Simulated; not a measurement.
**Band alignment of van der Waals layers**

Plane-wave DFT, PBE (D3 dispersion in the geometry where needed), scalar-relativistic PAW potentials, cutoff 420 eV, no spin-orbit coupling; no spin polarisation. Each layer was relaxed alone in vacuum; layers built from a prototype may never have been made or may have a lower form. Levels count down from the vacuum level.

| layer | valence top (eV) | conduction bottom (eV) |
| --- | --- | --- |
| HfO₂ (P-3m1 as a slab, built from a prototype) | 7.86 | 3.02 |
| SnSe₂ (P-3m1 as a slab) | 5.96 | 5.19 |
| GaSe (P-6m2 as a slab) | 5.83 | 3.78 |
| SnS₂ (P-3m1 as a slab) | 6.77 | 5.19 |

Problem. Line the vacuum levels up. What type is each pair, where do electrons and holes collect, and what gap is left across the pair?

Solution.
| pair | type | electrons | holes | highest valence top to lowest conduction bottom (eV) |
| --- | --- | --- | --- | --- |
| HfO₂ / SnSe₂ | I (straddling) | SnSe₂ | SnSe₂ | 0.77 |
| HfO₂ / GaSe | I (straddling) | GaSe | GaSe | 2.05 |
| HfO₂ / SnS₂ | I (straddling) | SnS₂ | SnS₂ | 1.58 |
| SnSe₂ / GaSe | II (staggered), close call | SnSe₂ | GaSe | 0.64 |
| SnSe₂ / SnS₂ | I (straddling), close call | SnSe₂ | SnSe₂ | 0.77 |
| GaSe / SnS₂ | II (staggered) | SnS₂ | GaSe | 0.64 |

Electrons fall to the conduction band that lies deepest under vacuum, holes rise to the shallowest valence band. Type II parts the carriers (detectors, tunnel transistors once the gap left is small), type I gathers them (emitters), and in type III charge moves over until a dipole builds up, so the rule fails there. It holds best for weak coupling; no stack was computed, and quasiparticle corrections widen the gap of a free layer by about 1 eV or more, and by 2 eV or more in HfO₂. A close call has an offset or a gap across the pair under 0.1 eV in size, or puts a carrier in the layer whose edges move out most (as a rule the one with the wider gap) by a margin that the corrections can undo; such pairs can change type.

Spin-orbit coupling, left out, can lift the valence top by a tenth of an eV or more in selenides, tellurides and layers of other heavy elements.

Cost: about 5 core-minutes for the runs cited, on Arm Neoverse V1, Intel Xeon 6975P-C (Granite Rapids) (shared hosts).